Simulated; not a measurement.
# ThSi2Pt2, relaxed

The start is ThSi2Pt2, a crystal from a database, its volume scaled a little. Where does it settle when we relax cell and atoms, and what is it like there?

The COD entry's cell or inner coordinates are ideal or old and differ from later refinements, so a difference from it is no clean test against experiment.

Program: an electronic-structure code. Level of theory: DFT, PBE, no spin polarisation, plane waves, PAW. These are calculated values, not measurements.

### Step 1. Geometry

It takes space group I4/mmm (No. 139, tetragonal). The conventional cell has a = 4.321 Å, b = 4.321 Å, c = 9.935 Å, α = 90.00°, β = 90.00°, γ = 90.00°. Si (site symmetry 4mm) is surrounded by 1 Si at 2.48 Å and 4 Pt at 2.49 Å and 4 Th at 3.30 Å. Pt (site symmetry -4m2) has 4 Si at 2.49 Å as nearest neighbours. Th (site symmetry 4/mmm) is surrounded by 8 Pt at 3.29 Å and 10 Si at 3.30 to 3.73 Å.

As a file:

```xyz
5
Lattice="0.0000 4.3207 0.0000 4.3207 0.0000 0.0000 2.1603 2.1603 -4.9676" Properties=species:S:1:pos:R:3 pbc="T T T"
Si    2.1603    2.1603   -1.2419
Si    4.3207    4.3207   -3.7257
Pt    2.1603    4.3207   -2.4838
Pt    4.3207    2.1603   -2.4838
Th    0.0000    0.0000    0.0000
```

It starts from an earlier solution of the starting cell (checkpoint.read).

### Step 2. The walk to rest

The input, input.yaml:

```yaml
crystal:
  lattice:
    - [0.0, 4.32067, 0.0]
    - [4.32067, 0.0, 0.0]
    - [2.160335, 2.160335, -4.967588]
  atoms:
    - { symbol: Si, position: [0.375, 0.375, 0.25] }
    - { symbol: Si, position: [0.625, 0.625, 0.75] }
    - { symbol: Pt, position: [0.75, 0.25, 0.5] }
    - { symbol: Pt, position: [0.25, 0.75, 0.5] }
    - { symbol: Th, position: [0.0, 0.0, 0.0] }
  symmetry: { tolerance: 0.0003 }
kpoints:
  mp_grid: { grid: [7, 7, 7], shift: [0, 0, 0] }
magnetization:
  spin_polarized: false
scf:
  occupations: { method: cold, width: 0.0186 }
  lower_state_search: "off"
hamiltonian:
  pseudopotentials: { kind: paw }
  xc: pbe
basis:
  ecutwfc: 420
  fft_grid_basis: typed
relax:
  max_steps: 60
  cell: { p_target: 0.0 }
  f_tol: 0.03
output:
  forces: true
  stress: true
  eigenvalues: true
  bader: true
  populations: true
  elf: true
  write_potential: true
  volumetric_format: npy
  dos:
    e_range: [-12, 8]
    de: 0.05
    projected: { site_lists: { Pt: [Pt], Si: [Si], Th: [Th] } }
  write_density: true
checkpoint:
  read: saved_state
```

Command:

```bash
> dft run input.yaml --threads 2 --pin off --max-ram 2560MiB --backend cpu --events-out ev --progress --plain --runs-dir out
```

Output (excerpt; [...] marks lines left out):

```text
Warning: checkpoint.read: basis.xc_grid differs: saved 1, current 2 (points along each axis for each point of the dense box; where the key is left out runs that use forces, runs that use the stress, dielectric runs by a finite field, finite-displacement phonons, runs of [...]
Warning: RAYON_NUM_THREADS=2 ignored (pool sized by the plan → 2); use --threads N
Th: projections on atomic orbitals take those of the free atom [Xe 4f14 5d10] 5f0 6s2 6p6 6d2 7s2, of charge +0.00 (hamiltonian.pseudopotentials.projection_atoms); the dataset's partial waves leave at most 9.8e-5 of an orbital's norm unspanned inside its sphere
[...]
Pseudopotentials: kind: paw
Pseudopotential: Si, paw, valence charge 4, recommended cutoff 420 eV (normal), Si.paw
Pseudopotential: Pt, paw, valence charge 18, recommended cutoff 420 eV (normal), Pt.paw
Pseudopotential: Th, paw, valence charge 12, recommended cutoff 420 eV (normal), Th.paw
Functional definition: PBE
[...]
Crystal: 5 atoms, lattice volume = 92.736 Å³
Basis set: ecut = 420 eV, 1801 PW (Γ), exchange–correlation on 60×60×80 points (8 copies of the dense FFT grid, shifted against one another)
Bands: 34, of which v1, the nominal top of the filled ones, is band 28 counted from 1 (27 counted from 0)
Symmetry: 16 space group operations
Space group: I4/mmm (ITA 139), of the structure as read, at distance tolerance 1.4e-3 Å
k-points: 40 of 343
[...]
SCF iter   1: F=—  HF=-39556.400831 eV  |F-HF|=—  |Δ(HF+E_count)|=         —  Δρ=1.10e-3  dr2=1.04e-3  ethr=2.36e-6  ⟨swp⟩=3.0  Hψ=8547  notcnv=0
[...]
relax step   1: F+E_penalty+E_count = -39556.40087774 eV  Δ(F+E_penalty+E_count) = +0.000e0 eV  max|allowed force component| = 4.804e-1 eV/Å  Δτ_max = 0.0000 Å  P = -2.106 GPa  Ω = 92.736 Å³  (5 SCF iters, dr2 threshold 1.00e-7 eV, accepted)
[...]
relax step   4: F+E_penalty+E_count = -39556.43855549 eV  Δ(F+E_penalty+E_count) = -2.785e-3 eV  max|allowed force component| = 3.771e-2 eV/Å  Δτ_max = 0.0121 Å  P = -0.037 GPa  Ω = 90.822 Å³  energy of the carried Pulay correction = +4.964e-4 eV  (5 SCF iters, dr2 threshold 5.00e-7 eV, accepted)
[...]
relax step   5: F+E_penalty+E_count = -39556.43957699 eV  Δ(F+E_penalty+E_count) = -1.022e-3 eV  max|allowed force component| = 7.573e-2 eV/Å  Δτ_max = 0.0119 Å  P = -0.142 GPa  Ω = 90.698 Å³  energy of the carried Pulay correction = +5.288e-4 eV  (6 SCF iters, dr2 threshold 8.89e-8 eV, accepted)
[...]
SCF iter   2: F=—  HF=-39556.438603 eV  |F-HF|=—  |Δ(HF+E_count)|=   1.36e-4  S|Δr|=    0.00e0  Δρ=4.34e-4  dr2=1.89e-4  ethr=1.57e-6  ⟨swp⟩=2.3  Hψ=1850  notcnv=0
```

### Step 3. The output, continued: semilocal partner

Output, continued:

```text
SCF iter   3: F=—  HF=-39556.438536 eV  |F-HF|=—  |Δ(HF+E_count)|=   6.66e-5  S|Δr|=    0.00e0  Δρ=1.58e-4  dr2=3.96e-5  ethr=3.37e-7  ⟨swp⟩=2.2  Hψ=1920  notcnv=0
SCF iter   4: F=—  HF=-39556.438527 eV  |F-HF|=—  |Δ(HF+E_count)|=   9.44e-6  S|Δr|=    0.00e0  Δρ=3.25e-5  dr2=1.57e-6  ethr=7.06e-8  ⟨swp⟩=2.0  Hψ=1991  notcnv=0
SCF iter   5: F=-39556.438527 eV  HF=-39556.438527 eV  |F-HF|=3.72e-8  |Δ(HF+E_count)|=   2.47e-7  S|Δr|=    0.00e0  Δρ=6.03e-6  dr2=6.58e-8  ethr=6.40e-10  ⟨swp⟩=11.1  Hψ=10175  notcnv=0
SCF 6 converged in 5 iterations: F = -39556.438527 eV  dr2 = 6.58e-8
relax step   6: F+E_penalty+E_count = -39556.43852674 eV  Δ(F+E_penalty+E_count) = +1.050e-3 eV  max|allowed force component| = 2.161e-2 eV/Å  Δτ_max = 0.0015 Å  P = +0.137 GPa  Ω = 90.541 Å³  energy of the carried Pulay correction = +5.701e-4 eV  (5 SCF iters, dr2 threshold 3.58e-7 eV, rejected (line search))
Crystal: 5 atoms, lattice volume = 90.669 Å³
Basis set: ecut = 420 eV, 1745 PW (Γ), exchange–correlation on 60×60×80 points (8 copies of the dense FFT grid, shifted against one another)
iter 1 solved again at ethr=2.31e-6 eV; its pass at ethr=3.10e-3 eV (dr2=1.29e-3 eV) is discarded
SCF iter   1: F=—  HF=-39556.439910 eV  |F-HF|=—  |Δ(HF+E_count)|=         —  Δρ=8.86e-4  dr2=1.39e-3  ethr=2.31e-6  ⟨swp⟩=2.2  Hψ=8257  notcnv=0
preconditioner: auto → Resta (q_TF=auto, 2.518 Å⁻¹)  ε∞=9.9  [insulator: Δε(μ)=0.014 eV  Ē_g=8.077 eV  σ=0.019 eV  W_gap=0.54  n_scr=32 (ndim 8)  ℏωp=24.0 eV  f_vac=0.000  D(μ)=8.94/eV (n_scr^D=106)  ε∞_Penn≈9.9]
SCF iter   2: F=—  HF=-39556.439735 eV  |F-HF|=—  |Δ(HF+E_count)|=   1.75e-4  S|Δr|=    0.00e0  Δρ=4.53e-4  dr2=1.68e-4  ethr=2.31e-6  ⟨swp⟩=2.0  Hψ=1804  notcnv=0
SCF iter   3: F=—  HF=-39556.439709 eV  |F-HF|=—  |Δ(HF+E_count)|=   2.63e-5  S|Δr|=    0.00e0  Δρ=2.25e-4  dr2=6.22e-5  ethr=3.00e-7  ⟨swp⟩=2.1  Hψ=1892  notcnv=0
SCF iter   4: F=—  HF=-39556.439670 eV  |F-HF|=—  |Δ(HF+E_count)|=   3.93e-5  S|Δr|=    0.00e0  Δρ=3.47e-5  dr2=7.92e-7  ethr=1.11e-7  ⟨swp⟩=2.0  Hψ=1952  notcnv=0
SCF iter   5: F=—  HF=-39556.439668 eV  |F-HF|=—  |Δ(HF+E_count)|=   1.91e-6  S|Δr|=    0.00e0  Δρ=6.46e-6  dr2=2.59e-8  ethr=1.41e-9  ⟨swp⟩=2.0  Hψ=1977  notcnv=0
SCF iter   6: F=—  HF=-39556.439668 eV  |F-HF|=—  |Δ(HF+E_count)|=   1.77e-9  S|Δr|=    0.00e0  Δρ=1.19e-6  dr2=1.51e-9  ethr=4.63e-11  ⟨swp⟩=2.1  Hψ=2148  notcnv=0
SCF iter   7: F=—  HF=-39556.439668 eV  |F-HF|=—  |Δ(HF+E_count)|=  8.73e-11  S|Δr|=    0.00e0  Δρ=2.07e-7  dr2=6.37e-11  ethr=2.69e-12  ⟨swp⟩=2.2  Hψ=1977  notcnv=0
SCF iter   8: F=-39556.439668 eV  HF=-39556.439668 eV  |F-HF|=7.28e-12  |Δ(HF+E_count)|=    0.00e0  S|Δr|=    0.00e0  Δρ=4.49e-8  dr2=1.64e-12  ethr=1.00e-12  ⟨swp⟩=6.4  Hψ=6392  notcnv=0
SCF 7 converged in 8 iterations: F = -39556.439668 eV  dr2 = 1.64e-12
relax step   7: F+E_penalty+E_count = -39556.43966781 eV  Δ(F+E_penalty+E_count) = -9.082e-5 eV  max|allowed force component| = 6.437e-2 eV/Å  Δτ_max = 0.0071 Å  P = +0.030 GPa  Ω = 90.669 Å³  energy of the carried Pulay correction = +5.364e-4 eV  (8 SCF iters, accepted)
Crystal: 5 atoms, lattice volume = 90.633 Å³
iter 1 solved again at ethr=4.95e-7 eV; its pass at ethr=3.10e-3 eV (dr2=2.77e-4 eV) is discarded
SCF iter   1: F=—  HF=-39556.439978 eV  |F-HF|=—  |Δ(HF+E_count)|=         —  Δρ=3.66e-4  dr2=2.32e-4  ethr=4.95e-7  ⟨swp⟩=2.1  Hψ=6973  notcnv=0
preconditioner: auto → Resta (q_TF=auto, 2.518 Å⁻¹)  ε∞=9.9  [insulator: Δε(μ)=0.016 eV  Ē_g=8.064 eV  σ=0.019 eV  W_gap=0.58  n_scr=32 (ndim 8)  ℏωp=24.0 eV  f_vac=0.000  D(μ)=5.67/eV (n_scr^D=68)  ε∞_Penn≈9.9]
SCF iter   2: F=—  HF=-39556.439917 eV  |F-HF|=—  |Δ(HF+E_count)|=   6.07e-5  S|Δr|=    0.00e0  Δρ=2.00e-4  dr2=4.77e-5  ethr=4.15e-7  ⟨swp⟩=2.0  Hψ=1646  notcnv=0
SCF iter   3: F=—  HF=-39556.439905 eV  |F-HF|=—  |Δ(HF+E_count)|=   1.21e-5  S|Δr|=    0.00e0  Δρ=7.97e-5  dr2=1.39e-5  ethr=8.53e-8  ⟨swp⟩=2.0  Hψ=1982  notcnv=0
SCF iter   4: F=-39556.439903 eV  HF=-39556.439903 eV  |F-HF|=2.68e-8  |Δ(HF+E_count)|=   2.32e-6  S|Δr|=    0.00e0  Δρ=1.65e-5  dr2=1.68e-7  ethr=4.62e-10  ⟨swp⟩=8.8  Hψ=10537  notcnv=0
SCF 8 converged in 4 iterations: F = -39556.439903 eV  dr2 = 1.68e-7
relax step   8: F+E_penalty+E_count = -39556.43990253 eV  Δ(F+E_penalty+E_count) = -2.347e-4 eV  max|allowed force component| = 2.262e-2 eV/Å  Δτ_max = 0.0055 Å  P = -0.005 GPa  Ω = 90.633 Å³  energy of the carried Pulay correction = +5.459e-4 eV  (4 SCF iters, dr2 threshold 2.59e-7 eV, accepted)
Crystal: 5 atoms, lattice volume = 90.648 Å³
iter 1 solved again at ethr=4.48e-8 eV; its pass at ethr=3.10e-3 eV (dr2=2.51e-5 eV) is discarded
SCF iter   1: F=—  HF=-39556.439982 eV  |F-HF|=—  |Δ(HF+E_count)|=         —  Δρ=1.22e-4  dr2=1.68e-5  ethr=4.48e-8  ⟨swp⟩=2.7  Hψ=7231  notcnv=0
preconditioner: auto → Resta (q_TF=auto, 2.518 Å⁻¹)  ε∞=9.9  [insulator: Δε(μ)=0.015 eV  Ē_g=8.068 eV  σ=0.019 eV  W_gap=0.56  n_scr=32 (ndim 8)  ℏωp=24.0 eV  f_vac=0.000  D(μ)=5.74/eV (n_scr^D=68)  ε∞_Penn≈9.9]
SCF iter   2: F=—  HF=-39556.439958 eV  |F-HF|=—  |Δ(HF+E_count)|=   2.36e-5  S|Δr|=    0.00e0  Δρ=6.84e-5  dr2=4.21e-6  ethr=3.00e-8  ⟨swp⟩=1.9  Hψ=1512  notcnv=0
SCF iter   3: F=—  HF=-39556.439957 eV  |F-HF|=—  |Δ(HF+E_count)|=   7.97e-7  S|Δr|=    0.00e0  Δρ=2.23e-5  dr2=9.23e-7  ethr=7.52e-9  ⟨swp⟩=2.0  Hψ=1954  notcnv=0
SCF iter   4: F=-39556.439957 eV  HF=-39556.439957 eV  |F-HF|=5.89e-10  |Δ(HF+E_count)|=   1.42e-7  S|Δr|=    0.00e0  Δρ=5.30e-6  dr2=1.74e-8  ethr=3.82e-11  ⟨swp⟩=7.1  Hψ=9308  notcnv=0
SCF 9 converged in 4 iterations: F = -39556.439957 eV  dr2 = 1.74e-8
relax step   9: F+E_penalty+E_count = -39556.43995730 eV  Δ(F+E_penalty+E_count) = -5.477e-5 eV  max|allowed force component| = 1.408e-3 eV/Å  Δτ_max = 0.0016 Å  P = -0.002 GPa  Ω = 90.648 Å³  energy of the carried Pulay correction = +5.420e-4 eV  (4 SCF iters, dr2 threshold 2.14e-8 eV, accepted)
Initial wavefunctions: pseudopotential atomic-orbital guess (no wavefunctions were taken with the density)
iter 1 solved again at ethr=2.84e-7 eV; its pass at ethr=3.10e-3 eV (dr2=1.59e-4 eV) is discarded
SCF iter   1: F=—  HF=-39556.439480 eV  |F-HF|=—  |Δ(HF+E_count)|=         —  Δρ=4.94e-5  dr2=3.44e-7  ethr=2.84e-7  ⟨swp⟩=3.0  Hψ=8896  notcnv=0
preconditioner: auto → Resta (q_TF=auto, 2.518 Å⁻¹)  ε∞=9.9  [insulator: Δε(μ)=0.015 eV  Ē_g=8.068 eV  σ=0.019 eV  W_gap=0.56  n_scr=32 (ndim 8)  ℏωp=24.0 eV  f_vac=0.000  D(μ)=5.69/eV (n_scr^D=68)  ε∞_Penn≈9.9]
SCF iter   2: F=—  HF=-39556.439453 eV  |F-HF|=—  |Δ(HF+E_count)|=   2.75e-5  S|Δr|=    0.00e0  Δρ=2.47e-5  dr2=8.11e-8  ethr=6.14e-10  ⟨swp⟩=2.4  Hψ=2517  notcnv=0
SCF iter   3: F=—  HF=-39556.439453 eV  |F-HF|=—  |Δ(HF+E_count)|=   2.51e-7  S|Δr|=    0.00e0  Δρ=2.20e-6  dr2=2.76e-9  ethr=1.45e-10  ⟨swp⟩=2.0  Hψ=2435  notcnv=0
SCF iter   4: F=—  HF=-39556.439453 eV  |F-HF|=—  |Δ(HF+E_count)|=   1.34e-9  S|Δr|=    0.00e0  Δρ=7.49e-7  dr2=3.75e-10  ethr=4.94e-12  ⟨swp⟩=2.0  Hψ=1893  notcnv=0
SCF iter   5: F=-39556.439453 eV  HF=-39556.439453 eV  |F-HF|=2.91e-11  |Δ(HF+E_count)|=    0.00e0  S|Δr|=    0.00e0  Δρ=1.96e-7  dr2=3.79e-11  ethr=1.00e-12  ⟨swp⟩=5.1  Hψ=7134  notcnv=0
SCF 10 converged in 5 iterations: F = -39556.439453 eV  dr2 = 3.79e-11
relax step  10: F+E_penalty+E_count = -39556.43945320 eV  Δ(F+E_penalty+E_count) = +5.041e-4 eV  max|allowed force component| = 1.493e-3 eV/Å  Δτ_max = 0.0000 Å  P = -0.001 GPa  Ω = 90.648 Å³  stress off target by 2.81e-2 GPa  SCF on the basis re-selected at this cell (its energy is not comparable with the rows above)  (5 SCF iters)
basis re-selected at this cell: Δ(F+E_penalty+E_count) = +5.041e-4 eV, ΔP = +0.001 GPa vs the last step (what re-selecting the basis moved, of the pressure what is left beyond the Pulay correction that the steps carried, after the strain that the cell walked since its last selection, with what the two solves' SCF thresholds leave and, on support functions, any second-order correction that the steps lacked; it is no measure of the basis error at this ecutwfc). This SCF's stress stands 2.81e-2 GPa from its target on what of the cell is left free (relax.cell.stress_tol is 5.00e-2 GPa) and its largest allowed force component is 1.49e-3 eV/Å (relax.f_tol is 3.00e-2 eV/Å): within both
SCF converged after 5 iterations
Stability not checked: this state was not tested for a lower state beside it, because cold or Methfessel-Paxton smearing, or corrected tetrahedra, fill the levels in a way that the test cannot read (fill_not_monotonic; see scf.lower_state_search)
Free energy (F): -39556.439453 eV
Harris-Foulkes:  -39556.439453 eV  (|F-HF|=2.91e-11)
Internal energy: -39556.439373 eV  (E = F + TS)
E sigma→0 (E₀):  -39556.439426 eV
Entropy (-TS):   -0.000081 eV (-0.016 meV/atom)
Fermi energy:    16.851794 eV
--- Per-component energies (eV) ---
  E_band       = -411.517686
  E_kinetic    = 1588.235687
  E_local      = -5141.035551  (includes V_loc(G=0)·N_el)
  E_nonlocal   = 604.433513
  E_hartree    = 2024.101793
  E_xc         = -1027.362027
  E_vxc        = -882.894794  (∫ρ·V_xc dr)
  E_paw        = -31981.576052  (= ΣΔE_a)
  E_vpaw       = -628.460169  (= ΣTr[D̂ρ^β])
  E_aug_tail   = 0.000375  (compensation charges beyond the density's cutoff)
  E_ewald      = -5623.237111
  E_smearing   = -0.000081  (= −TS)
  E_closure    = 0.000000  (closes the sum)
  Σ components = -39556.439453   (vs F -39556.439453, Δ=0.00e0)
--- Forces (eV/Å), atoms counted from 1 ---
  atom   1  Si     0.00000000    -0.00000000     0.00149322
  atom   2  Si     0.00000000    -0.00000000    -0.00149322
  atom   3  Pt     0.00000000    -0.00000000     0.00000000
  atom   4  Pt     0.00000000    -0.00000000    -0.00000000
  atom   5  Th    -0.00000000     0.00000000     0.00000000
  max |Σ_I F_I| component: 3.47e-18 eV/Å
--- Stress (GPa, compression-positive) ---
       -0.015048       0.000000       0.000000
        0.000000      -0.015048       0.000000
        0.000000       0.000000       0.028089
  P = ⅓ Tr σ = -0.0007 GPa (-0.007 kbar)
--- Band table (eV; the first three rows and the last of 40) ---
  k-point 0: bands = ["-81.9532", "-81.9468", "-36.2416", "-36.2416", "-36.2093", "-36.1906", "-36.1495", "-36.1495", "-22.7981", "-0.8326", "-0.6607", "-0.6607", "5.3999", "8.5506", "9.8308", "11.4239", "11.5706", "11.5706", "13.3807", "13.3807", "13.3929", "13.9889", "14.0269", "14.5287", "14.8348", "14.8348", "15.4117", "15.8456", "17.0883", "17.0883", "18.2073", "18.7754", "19.1436", "19.2705"]
  k-point 1: bands = ["-81.9532", "-81.9468", "-36.2416", "-36.2416", "-36.2094", "-36.1906", "-36.1495", "-36.1495", "-22.7977", "-0.8586", "-0.6584", "-0.6584", "5.5651", "8.2416", "10.0980", "11.4293", "11.5049", "11.5049", "13.1317", "13.3072", "13.3072", "13.3827", "14.5345", "14.5447", "14.9605", "14.9605", "15.8195", "15.8455", "17.3276", "17.3276", "18.2009", "18.7709", "19.1247", "19.2194"]
  k-point 2: bands = ["-81.9532", "-81.9468", "-36.2416", "-36.2416", "-36.2095", "-36.1906", "-36.1496", "-36.1496", "-22.7970", "-0.9150", "-0.6533", "-0.6533", "6.0060", "7.7207", "10.3913", "11.3722", "11.3722", "11.4416", "12.7175", "12.7275", "13.1430", "13.1430", "14.5368", "15.2812", "15.2812", "15.2967", "15.8454", "16.5919", "17.8685", "17.8685", "18.1758", "18.7564", "19.0344", "19.1136"]
  k-point 39: bands = ["-81.9501", "-81.9498", "-36.2516", "-36.2471", "-36.2002", "-36.1993", "-36.1461", "-36.1416", "-22.7812", "-0.9652", "-0.9126", "-0.7838", "6.9865", "8.9984", "10.0163", "10.2042", "12.1864", "12.6267", "12.6323", "12.8187", "12.8656", "13.1074", "13.7911", "13.9295", "13.9607", "14.7856", "15.4987", "16.3345", "16.4198", "18.1562", "18.4678", "18.7222", "18.8707", "18.9653"]
--- Relaxed structure (9 steps of the walk, 8 accepted, 1 SCFs on fresh bases) ---
  F+E_penalty+E_count = -39556.43945320 eV   max|allowed force component| = 1.493e-3 eV/Å   (the final SCF, on the basis selected at the relaxed cell)
  cell:  # Å, volume = 90.6482 Å³
    - [0.0, 4.260060811940598, 0.0]
    - [4.260060811940598, 0.0, 0.0]
    - [2.130030405970299, 2.130030405970299, -4.99490683044469]
  atoms:
    - { symbol: Si, position: [0.3810283598808655, 0.3810283598808655, 0.237943280238269] }
    - { symbol: Si, position: [0.6189716401191345, 0.6189716401191345, 0.762056719761731] }
    - { symbol: Pt, position: [0.75, 0.25, 0.5] }
    - { symbol: Pt, position: [0.25, 0.75, 0.5] }
    - { symbol: Th, position: [3.4920840375184224e-20, 3.492084037518422e-20, -6.984168075036845e-20] }
--- Löwdin populations: 5 sites ---
  site symbol       q [e]
     0     Si      4.1721
     1     Si      4.1721
     2     Pt     17.6391
     3     Pt     17.6391
     4     Th     11.9542
  spilling = 0.007561 (of n_electrons = 56.000000)
--- Bader charges: 5 sites ---
  site symbol  charge [e]  shift [e]
     0     Si      0.2683     0.0038
     1     Si      0.2683     0.0038
     2     Pt     -1.1817     0.0038
     3     Pt     -1.1816     0.0038
     4     Th      1.8267     0.0000
  estimated error of the sums over rays = 8.0e-4 e
```

Run time: 73 s. Hardware: 2 threads of an Arm CPU, shared host; peak memory 0.47 GiB.

The steps of the relaxation:

```
step  energy from step 1 (eV/cell)  largest force component (eV/Å)  pressure (GPa)  volume (Å³)
   1                        0.0000                          0.4804           -2.11        92.74
   2                       -0.0283                          0.2912            1.63        90.26
   3                       -0.0349                          0.1692            0.64        90.65
   4                       -0.0377                          0.0377           -0.04        90.82
   5                       -0.0387                          0.0757           -0.14        90.70
  6x                       -0.0376                          0.0216            0.14        90.54
   7                       -0.0388                          0.0644            0.03        90.67
   8                       -0.0390                          0.0226            0.00        90.63
   9                       -0.0391                          0.0014            0.00        90.65
  10                       -0.0386                          0.0015            0.00        90.65
```

Step 1 is the start. Step 10 repeats the geometry before on a plane-wave basis chosen anew for that cell, so the energy can jump there without any move; the table keeps such jumps. 1 step was tried and not accepted (marked x).

| input's cell | before | after | change |
| --- | --- | --- | --- |
| a (Å) | 4.321 | 4.260 | -1.4 % |
| b (Å) | 4.321 | 4.260 | -1.4 % |
| c (Å) | 5.832 | 5.833 | +0.0 % |
| α (°) | 68.26 | 68.58 | +0.32° |
| β (°) | 68.26 | 68.58 | +0.32° |
| volume (Å³/atom) | 18.55 | 18.13 | -2.3 % |

The largest move, 0.06 Å, apart from the change of the cell, is shared by several atoms, Si1 among them.

### Step 4. Total and projected density of states

Counts of states in windows (eV from the Fermi level; tetrahedra), total and projected:

```
from    to  total  Pt d  Si p  Th d  Th f
-8.0  -7.0   0.07  0.02  0.01  0.00  0.00
-7.0  -6.0   2.08  0.81  0.66  0.13  0.02
-6.0  -5.0   3.82  2.27  0.92  0.24  0.03
-5.0  -4.0   6.41  4.52  1.10  0.36  0.06
-4.0  -3.0   7.01  5.62  0.67  0.29  0.09
-3.0  -2.0   2.75  1.86  0.38  0.19  0.04
-2.0  -1.0   2.52  0.72  0.73  0.60  0.10
-1.0   0.0   3.35  1.44  0.71  0.70  0.20
 0.0   1.0   2.03  0.47  0.41  0.46  0.46
```

The bands computed are complete only to about 2.1 eV above the Fermi level.

### Step 5. Atomic charges

By element, from the tables in the log (a charge is positive for electrons lost): Löwdin charges also hold the electrons that the projection spills.

```
element  atoms  Bader charge (e)  Bader volume (Å³)  Löwdin charge (e)
     Si      2             +0.27               13.8              -0.17
     Pt      2             -1.18               20.9              +0.36
     Th      1             +1.83               21.4              +0.05
```

Löwdin charges rest on a small set of atomic orbitals that misses 0.8 % of the electrons, so they need not add up to the cell's charge and can differ from Bader's even in sign.

### Step 6. Maps of the fields

Maps in the plane spanned by a and b at height 0.500 along c (axes of the input's cell), one cell: a runs left to right (13 points from zero), b bottom to top (13 points), 90° apart. These are the smooth PAW fields, not the true ones near the nuclei.

Valence density. Ten steps from '0' (0.18 e/Å³) to '9' (11.70 e/Å³), finer at the low end (step k begins (100^(k/10) - 1)/99 of the way up):
```
1356642111111
2589974100001
3699985200001
3699984200001
2478863100001
1245431112211
1112211134542
2100001368874
3100002489996
3100002589996
2100001479985
1111111246653
1123321123321
```

ELF. Ten even steps from '0' (0.23) to '9' (0.68):
```
0146520011110
0489972111111
1699983121111
1599982111111
0278851011211
0023210001110
0011100012320
0112110158872
1111111289995
1111121389996
0111111279984
0011110025641
0001100001100
```

Atoms within 0.2 Å of the plane, in fractions of a and b: Pt at (0.75, 0.25), Pt at (0.25, 0.75).

At the density minimum on some short contacts:

```
contact  length (Å)  minimum at (fraction)  density (e/Å³)  ELF
Si1–Si2       2.377             none clear               –    –
Si1–Pt3       2.500             none clear               –    –
```

```
fraction  Si1–Si2  Si1–Pt3
     0.2    0.284    0.281
     0.3    0.463    0.431
     0.4    0.503    0.453
     0.5    0.493    0.506
     0.6    0.503    0.893
     0.7    0.463     2.81
     0.8    0.284     6.99
```

(Smooth valence density in e/Å³ at fractions of each contact.)

(Continued in part 2 of 2.)
